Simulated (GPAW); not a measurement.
# LuHg in GPAW: convergence with bands over the usual count

LuHg:

```
CELL_PARAMETERS angstrom
3.60700 0.00000 0.00000
0.00000 3.60700 0.00000
0.00000 0.00000 3.60700
ATOMIC_POSITIONS crystal
Hg 0.00000 0.00000 0.00000
Lu 0.50000 0.50000 0.50000
```

* Program: GPAW 26.7.0
* Task: convergence study
* Functional: PBE
* Potentials or basis: GPAW PAW data sets (gpaw-data 1.2.1)
* Cutoff: 800 eV
* Basis: pw
* k mesh: 6 × 6 × 6
* Occupations: fermi-dirac, width 0.05 eV
* Spin: no spin polarisation

These are the settings of the first run; the series varies bands over the usual count, with any setting tied to it.

Hardware: 1 thread of Arm Neoverse V1, on a shared host.

```tsv
bands over the usual count	energy less the tightest run, at zero smearing (meV/atom)	SCF cycles	CPU time (s)	peak memory (GiB)
0.72	0.00	11	28	0.2
0.8	0.00	12	33	0.2
0.9	0.00	10	32	0.2
1	0.00	10	37	0.21
1.3	0.00	11	51	0.21
1.7	0.00	14	80	0.23
2.5	0.00	16	130	0.25
```

Against the tightest run, the energy stays within 1 meV/atom from 0.72 on. The tightest run that finished is the yardstick and may itself not be fully converged.

Caveat, for the tightest run too: one-centre terms of the f shell are cut off. The run has no spin-orbit coupling, so splittings on Hg, Lu are missing.
